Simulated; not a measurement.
# Does Ba2ZrO4 in I4/mmm form from BaO and ZrO2?

Plane-wave DFT with scalar-relativistic PAW potentials, cutoff 420 eV, Γ-centred meshes chosen by cell and gap, Gaussian smearing with energies taken to zero width. Every cell was relaxed (cell and atoms) in a run of its own, within the symmetry of its start. Functional: PBE.

The ternary relaxed to I4/mmm, 7 atoms in the computed cell, a = 4.222 Å, c = 13.508 Å; sites (symmetry × multiplicity) Ba 4mm × 4, Zr 4/mmm × 2, O 4mm × 4 + mmm. × 4.

Total energies hold large constants for each element; a whole number of eV per atom of each element is taken off below, which cancels in a balanced reaction.

| compound | lowest structure computed | structures tried | V (Å³/atom) | gap on mesh (eV) | E (eV per formula unit, common shift removed) |
| --- | --- | --- | --- | --- | --- |
| Ba2ZrO4 | I4/mmm | 1 | 17.20 | 3.08 | -20.4129 |
| BaO | Fm-3m | 3 | 21.65 | 2.10 | -4.5463 |
| ZrO2 | P2_1/c | 12 | 12.02 | 3.65 | -10.0339 |

Q: Balance the reaction and work out its energy at 0 K.

A: The balance is 2 BaO + ZrO2 → Ba2ZrO4. ΔE = -1.286 eV per formula unit, -184 meV/atom, and the volume changes by -1.8 %. The ternary lies below these binaries, so it can form from them; whether it is stable also hangs on other ternaries and on other oxidation states, which this balance leaves out. Against the elements it is bound by 3.09 eV/atom, 17 times the size of this reaction energy: most of the binding is already in the binaries, and stability is decided by the small rest. A lower form of a binary that wasn't tried would raise the value, and a lower form of the ternary would lower it.

Spin-orbit coupling is left out, which matters for the bands of heavy elements.

Run times: 6 timed runs behind this needed 2.9 to 81 s of wall time each (median 20 s), on 1 to 8 threads of various Arm Neoverse and Intel Xeon processors (where recorded). Launch command of the longest: `dft run input.yaml --threads 8 --pin off --max-ram 20480MiB --backend cpu --events-out ev --progress --plain --runs-dir out`. Some hosts were shared, and the program was a development build.
